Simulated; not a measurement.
The following input was run with an electronic-structure code.

```yaml
crystal:
  lattice:
    - [4.1046194887, 0.0, 0.0]
    - [0.0, 4.1046194887, 0.0]
    - [0.0, 0.0, 4.1046194887]
  atoms:
    - { symbol: Zr, position: [0.0, 0.0, 0.0] }
    - { symbol: Al, position: [0.0, 0.5, 0.5] }
    - { symbol: Al, position: [0.5, 0.0, 0.5] }
    - { symbol: Al, position: [0.5, 0.5, 0.0] }
basis:
  ecutwfc: 420
kpoints:
  mp_grid: { grid: [10, 10, 10] }
  band_path:
    path:
      - [[0.0, 0.0, 0.0], [0.0, 0.5, 0.0], [0.5, 0.5, 0.0], [0.0, 0.0, 0.0], [0.5, 0.5, 0.5], [0.0, 0.5, 0.0]]
      - [[0.5, 0.5, 0.5], [0.5, 0.5, 0.0]]
    npoints: 14
hamiltonian:
  xc: pbe
scf:
  occupations: { method: gaussian, width: 0.1 }
  n_extra_bands: 10
output:
  forces: true
  stress: true
  eigenvalues: true
  populations: true
  dos: { projected: true, de: 0.02, nscf_kmesh: { grid: [15, 15, 15] } }
  bader: true
  write_density: true
  write_potential: true
  elf: true
  volumetric_format: npy
```

Command:
```bash
dft run input.yaml --threads 1 --pin off --max-ram 2560MiB --backend cpu --events-out ev --progress --plain --runs-dir out
```

Method: DFT PBE, scalar-relativistic, plane waves, PAW.

From the run's log, abridged:

```
scf.n_extra_bands = 10 over 11 filled bands (N_el = 21.0): the run solves 21 bands
Pseudopotentials: kind: paw
Pseudopotential: Zr, paw, valence charge 12, recommended cutoff 420 eV (normal)
Pseudopotential: Al, paw, valence charge 3, recommended cutoff 420 eV (normal)
Functional definition: PBE
Crystal: 4 atoms, lattice volume = 69.154 Å³
Basis set: ecut = 420 eV, 1357 PW (Γ), exchange–correlation on 60×60×60 points (8 copies of the dense FFT grid, shifted against one another)
Bands: 21, of which v1, the nominal top of the filled ones, is band 11 counted from 1 (10 counted from 0)
Symmetry: 48 space group operations
Space group: Pm-3m (ITA 221), of the structure as read, at distance tolerance 4.1e-5 Å
k-points: 56 of 1000
Initial density: superposition of atomic densities (neutral atoms: chi_scale 0, normalization atom), corrected by the library's trained network
Initial wavefunctions: pseudopotential atomic-orbital guess
Functional: x = pbe(κ = 0.804, μ = 0.21951497), c = pbe(β = 0.06672455)
SCF iter   1: F=—  HF=-5798.197420 eV  |F-HF|=—  |Δ(HF+E_count)|=         —  Δρ=2.83e-3  dr2=1.38e-2  ethr=1.77e-3  ⟨swp⟩=6.1  Hψ=6583  notcnv=0  defer=17
SCF iter   2: F=—  HF=-5798.195097 eV  |F-HF|=—  |Δ(HF+E_count)|=   2.32e-3  Δρ=1.27e-3  dr2=1.77e-3  ethr=6.59e-5  ⟨swp⟩=1.0  Hψ=1624  notcnv=0  defer=24
SCF iter   3: F=—  HF=-5798.194970 eV  |F-HF|=—  |Δ(HF+E_count)|=   1.28e-4  Δρ=4.54e-4  dr2=1.39e-4  ethr=8.44e-6  ⟨swp⟩=1.6  Hψ=1051  notcnv=0  defer=24
SCF iter   4: F=—  HF=-5798.194964 eV  |F-HF|=—  |Δ(HF+E_count)|=   5.14e-6  Δρ=5.69e-5  dr2=1.24e-6  ethr=6.63e-7  ⟨swp⟩=2.4  Hψ=1533  notcnv=0  defer=24
SCF iter   5: F=—  HF=-5798.195047 eV  |F-HF|=—  |Δ(HF+E_count)|=   8.23e-5  Δρ=1.06e-5  dr2=9.15e-8  ethr=5.89e-9  ⟨swp⟩=2.2  Hψ=1397  notcnv=0  defer=24
SCF iter   6: F=-5798.195047 eV  HF=-5798.195047 eV  |F-HF|=3.46e-10  |Δ(HF+E_count)|=   2.26e-8  Δρ=1.80e-6  dr2=1.26e-9  ethr=4.36e-10  ⟨swp⟩=9.2  Hψ=7242  notcnv=0
SCF 1 converged in 6 iterations: F = -5798.195047 eV  dr2 = 1.26e-9
SCF converged after 6 iterations
Free energy (F): -5798.195047 eV
Harris-Foulkes:  -5798.195047 eV  (|F-HF|=3.46e-10)
Internal energy: -5798.187169 eV  (E = F + TS)
E sigma→0 (E₀):  -5798.191108 eV
Entropy (-TS):   -0.007878 eV (-1.970 meV/atom)
Fermi energy:    10.742168 eV
--- Per-component energies (eV) ---
  E_band       = -87.263192
  E_kinetic    = 404.392880
  E_local      = -864.933431  (includes V_loc(G=0)·N_el)
  E_nonlocal   = 111.484009
  E_hartree    = 316.746003
  E_xc         = -282.247115
  E_vxc        = -279.730110  (∫ρ·V_xc dr)
  E_paw        = -4356.706892  (= ΣΔE_a)
  E_vpaw       = -91.968222  (= ΣTr[D̂ρ^β])
  E_aug_tail   = 0.000018  (compensation charges beyond the density's cutoff)
  E_ewald      = -1126.922640
  E_smearing   = -0.007878  (= −TS)
--- Forces (eV/Å), atoms counted from 1 ---
  atom   1  Zr     0.00000000     0.00000000     0.00000000
  atom   2  Al     0.00000000     0.00000000     0.00000000
  atom   3  Al     0.00000000     0.00000000     0.00000000
  atom   4  Al     0.00000000     0.00000000     0.00000000
--- Stress (GPa, compression-positive) ---
       -0.032103       0.000000       0.000000
        0.000000      -0.032103       0.000000
        0.000000       0.000000      -0.032103
  P = ⅓ Tr σ = -0.0321 GPa (-0.321 kbar)
--- Band table (eV; the first three rows and the last of 56) ---
  k-point 0: bands = ["-38.1516", "-16.2632", "-16.2632", "-16.2632", "0.4246", "7.0946", "7.0946", "8.7454", "8.7454", "8.7454", "11.0164", "11.0164", "11.0164", "11.7667", "15.2971", "15.2971", "15.2971", "15.6736", "15.6736", "19.2208", "19.2208"]
  k-point 1: bands = ["-38.1514", "-16.2693", "-16.2627", "-16.2627", "0.5223", "6.6779", "7.1620", "8.6807", "8.6807", "8.9001", "11.0434", "11.0434", "11.0486", "12.1711", "14.2329", "15.4917", "15.4917", "15.8167", "16.7091", "18.0666", "18.0666"]
  k-point 2: bands = ["-38.1508", "-16.2852", "-16.2614", "-16.2614", "0.8116", "5.7582", "7.3561", "8.5174", "8.5174", "9.3372", "11.1362", "11.1391", "11.1391", "12.9686", "13.0756", "15.7983", "15.7983", "16.2979", "17.3587", "17.3587", "17.4931"]
  k-point 55: bands = ["-38.1453", "-16.3090", "-16.3090", "-16.3090", "5.2128", "5.2128", "5.2128", "6.0037", "7.7581", "7.7581", "7.7581", "11.4969", "12.7210", "12.7210", "14.9327", "14.9327", "14.9327", "20.7312", "20.7312", "20.7312", "21.3234"]
--- Löwdin populations: 4 sites ---
  site symbol q [e]
     0     Zr     11.9016
     1     Al      2.9910
     2     Al      2.9910
     3     Al      2.9910
  spilling = 0.005972 (of n_electrons = 21.000000)
--- Bader charges: 4 sites ---
  site symbol charge [e]  shift [e]
     0     Zr      0.6900     0.0001
     1     Al     -0.2299     0.0000
     2     Al     -0.2300     0.0000
     3     Al     -0.2300     0.0000
  estimated error of the sums over rays = 5.5e-4 e
```

Self-consistency was reached.

The run took 21 s on 1 thread of AMD EPYC 9R45 96-Core Processor (Zen 5) (shared host), peak memory 0.41 GiB.